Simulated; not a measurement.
A sound run on TiNi (P21/m), no spin polarisation (DFT, PBE, PAW with the program's default frozen-core files, scalar-relativistic):

```yaml
crystal:
  lattice:
    - [2.8837, 0.0, 0.0]
    - [0.0, 4.1062, 0.0]
    - [-0.6445746915, 0.0, 4.6226773873]
  atoms:
    - { symbol: Ti, position: [0.4113, 0.75, 0.7184] }
    - { symbol: Ti, position: [0.5887, 0.25, 0.2816] }
    - { symbol: Ni, position: [0.9613, 0.25, 0.8252] }
    - { symbol: Ni, position: [0.0387, 0.75, 0.1748] }
kpoints:
  mp_grid: { grid: [10, 7, 6] }
scf:
  occupations: { method: fermi_dirac, width: 0.08 }
  lower_state_search: "off"
hamiltonian:
  xc: pbe
  pseudopotentials: { kind: paw }
output:
  forces: true
  stress: true
  eigenvalues: true
```

It converged in 7 iterations. The run has no spin polarisation. Pressure 0.84 GPa.

The input is then changed, output keys apart:

```diff
-  occupations: { method: fermi_dirac, width: 0.08 }
+  occupations: { method: methfessel_paxton, width: 0.15 }
+  mixing: { preconditioner: kerker }
-  pseudopotentials: { kind: paw }
+  pseudopotentials: { kind: paw_fr }
+magnetization:
+  noncollinear: true
+  spin_orbit: true
```

Question: How does the run end?

Answer: Self-consistency was reached. Free energy -16681.1382 eV against -16680.4163 eV (not comparable, since the functional, the files or the filling changed), cell moment 0.00 μB, pressure 0.78 GPa.
```
Engine: dft
Pseudopotentials: kind: paw_fr
Pseudopotential: Ti, paw_fr, valence charge 12, recommended cutoff 420 eV (normal), Ti.paw#standard-fr
Pseudopotential: Ni, paw_fr, valence charge 18, recommended cutoff 420 eV (normal), Ni.paw#standard-fr
Functional definition: PBE
  parameter kappa = 0.804
  parameter beta = 0.06672455060314922
  exchange = pbe_x(kappa = kappa, mu = beta*pi^2/3)
  correlation = pbe_c(beta = beta)
non-collinear run that drives no moment, with spin-orbit: no starting moment large enough to seed its density (crystal.atoms[].spin), no starting occupations that ask for one, no magnetisation constraint and no magnetic field, so the semilocal B_xc is pinned to zero
Crystal: 4 atoms, lattice volume = 54.737 Å³
Basis set: ecut = 420 eV, 1059 PW (Γ), exchange–correlation on 40×60×64 points (8 copies of the dense FFT grid, shifted against one another)
Bands: 72, of which v1, the nominal top of the filled ones, is band 60 counted from 1 (59 counted from 0)
Symmetry: 4 space group operations + 4 with time reversal
Magnetic group: BNS 11.51 (UNI 58), of the structure as read, at distance tolerance 3.8e-5 Å
[...]
  atom   1  Ti     0.05732834     0.00000000    -0.10519269
  atom   2  Ti    -0.05732834     0.00000000     0.10519269
  atom   3  Ni    -0.06771789     0.00000000     0.05544225
  atom   4  Ni     0.06771789     0.00000000    -0.05544225
  max |Σ_I F_I| component: 1.39e-17 eV/Å
--- Stress (GPa, compression-positive) ---
        1.537837       0.000000      -0.680633
        0.000000      -0.132262       0.000000
       -0.680634       0.000000       0.942572
  P = ⅓ Tr σ = 0.7827 GPa (7.827 kbar)
--- Band table (eV; the first three rows and the last of 128) ---
  k-point 0: bands = ["-87.6481", "-87.6481", "-87.6423", "-87.6423", "-49.5270", "-49.5270", "-49.5092", "-49.5092", "-47.3649", "-47.3649", "-47.3323", "-47.3323", "-47.2912", "-47.2912", "-47.2852", "-47.2852", "-41.1767", "-41.1767", "-41.1355", "-41.1355", "-17.8636", "-17.8636", "-17.7400", "-17.7400", "-17.2769", "-17.2769", "-17.1063", "-17.1063", "-17.0883", "-17.0883", "-17.0413", "-17.0 …
  k-point 1: bands = ["-87.6481", "-87.6481", "-87.6423", "-87.6423", "-49.5269", "-49.5269", "-49.5093", "-49.5093", "-47.3648", "-47.3648", "-47.3325", "-47.3325", "-47.2912", "-47.2912", "-47.2854", "-47.2854", "-41.1746", "-41.1746", "-41.1372", "-41.1372", "-17.8576", "-17.8576", "-17.7465", "-17.7465", "-17.2685", "-17.2685", "-17.1161", "-17.1161", "-17.0865", "-17.0865", "-17.0448", "-17.0 …
  k-point 2: bands = ["-87.6481", "-87.6481", "-87.6423", "-87.6423", "-49.5269", "-49.5269", "-49.5095", "-49.5095", "-47.3647", "-47.3647", "-47.3327", "-47.3327", "-47.2911", "-47.2911", "-47.2856", "-47.2856", "-41.1696", "-41.1696", "-41.1412", "-41.1412", "-17.8427", "-17.8427", "-17.7624", "-17.7624", "-17.2473", "-17.2473", "-17.1396", "-17.1396", "-17.0835", "-17.0835", "-17.0514", "-17.0 …
  k-point 127: bands = ["-87.6445", "-87.6445", "-87.6432", "-87.6432", "-49.5251", "-49.5251", "-49.5213", "-49.5213", "-47.3545", "-47.3545", "-47.3480", "-47.3480", "-47.2988", "-47.2988", "-47.2976", "-47.2976", "-41.1128", "-41.1128", "-41.1084", "-41.1084", "-17.9205", "-17.9205", "-17.9161", "-17.9161", "-17.3263", "-17.3263", "-17.3192", "-17.3192", "-17.1243", "-17.1243", "-17.1146", "-17 …
```

Time and hardware: of two timed runs behind this (inputs of 4 atoms), the shorter took 4.2 s of wall time and the longer 44 s, on 2 threads of Intel Xeon 6975P-C (Granite Rapids) or Intel Xeon Platinum 8488C (Sapphire Rapids). Launch command: `dft run input.yaml --threads 2 --pin off --max-ram 6144MiB --backend cpu --events-out ev --progress --plain --runs-dir out`. The hosts were shared with other jobs. The program was a development build.
